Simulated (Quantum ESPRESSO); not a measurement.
## V: equation of state with LDA

V:

```
V
1.0
     2.60429    0.00000    0.00000
    -1.30215    2.25538    0.00000
     0.00000    0.00000    4.72334
V
2
Cartesian
  0.0000 1.5036 1.1808
  1.3021 0.7518 3.5425
```

This isn't the form of V at room conditions, which is bcc.

```
Program                     : Quantum ESPRESSO 7.5
Task                        : equation of state
Functional                  : LDA
Potentials or basis         : GBRV 1.5 LDA
Cutoff                      : 612 eV
Density cutoff              : 4898 eV
k mesh                      : 12 × 12 × 6
Occupations                 : fermi-dirac, width 0.05 eV
Spin                        : collinear spin, ferromagnetic start
Starting moments            : [2.0, 2.0] μB
Form of the LDA correlation : PZ81
Mixing beta                 : 0.3
Most SCF iterations         : 120
SCF threshold               : 4e-10 Ry
```

```yaml
Equilibrium_volume: "12.88 Å³/atom (rough: see the caveat)"
Bulk_modulus_at_fixed_shape_and_positions: 201 GPa (rough)
```

Energy against volume, from the lowest point:
```tsv
volume (Å³/atom)	energy (meV/atom)
13.039	0.00
13.317	7.48
13.594	21.30
13.872	40.83
14.149	65.53
14.427	94.86
14.704	128.35
```

All runs of the series together: 2.1 min on 2 threads of Intel(R) Xeon(R) 6975P-C (Granite Rapids) (shared host).

Caveat: the minimum lies near or beyond the end of the volumes run; the cell was scaled at fixed shape and fractional positions, which overstates the stiffness of a crystal with free parameters, most of all of layers and chains.
